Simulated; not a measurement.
Lattice dynamics at Γ of Cs2O2 (Immm)

Perturbation theory with PBEsol in a plane-wave code on the PBEsol cell, ground state and force constants on a 6×6×6 mesh. No spin polarisation and no zero-point or thermal motion.

It is orthorhombic, Immm (No. 71); a = 4.273 Å, b = 6.364 Å, c = 7.440 Å in the conventional setting, 25.29 Å³ an atom. Around Cs lie 6 O at 2.91–3.09 Å; around O lie 1 O at 1.48 Å and 6 Cs at 2.91–3.09 Å.

```
Cs O
1.0
    -2.13628    3.18189    3.71996
     2.13628   -3.18189    3.71996
     2.13628    3.18189   -3.71996
Cs O
2 2
Direct
  0.25475 0.25475 0.00000
  0.74525 0.74525 0.00000
  0.61647 0.00000 0.61647
  0.38353 0.00000 0.38353
```

Optical modes without the longitudinal term:
```csv
ω (cm⁻¹),degeneracy,"IR intensity, summed over the level ((D/Å)²/amu)"
68,1,0.00
80,1,0.00
95,1,0.00
144,1,5.15
163,1,0.00
171,1,5.88
183,1,6.81
257,1,0.00
835,1,0.00
```

All optical modes at Γ are real, from 68 to 835 cm⁻¹ without the longitudinal term; this says nothing of other wave vectors. The long-range field leaves the highest mode where it is. Of the real levels 3 are infrared active, the strongest at 183 cm⁻¹.

The electronic dielectric tensor ε∞ is 3.27, 3.33 and 3.28 along x, y and z. With the ions relaxed, ε⁰ is 7.6, 8.6 and 7.5 along x, y and z. Born charges, averaged over directions: Cs +1.35, O -1.35 e.

Wall time of the runs: PBE band structure (4 atoms), 7.9 s; PBE relaxation (4 atoms), 16 s; PBEsol relaxation (4 atoms), 20 s; PBEsol phonon run, 3 min. They ran on 2 threads of Arm Neoverse V2. The times give a sense of scale, and aren't a controlled comparison. The hosts were shared, so the times are rough. The program was a development build.
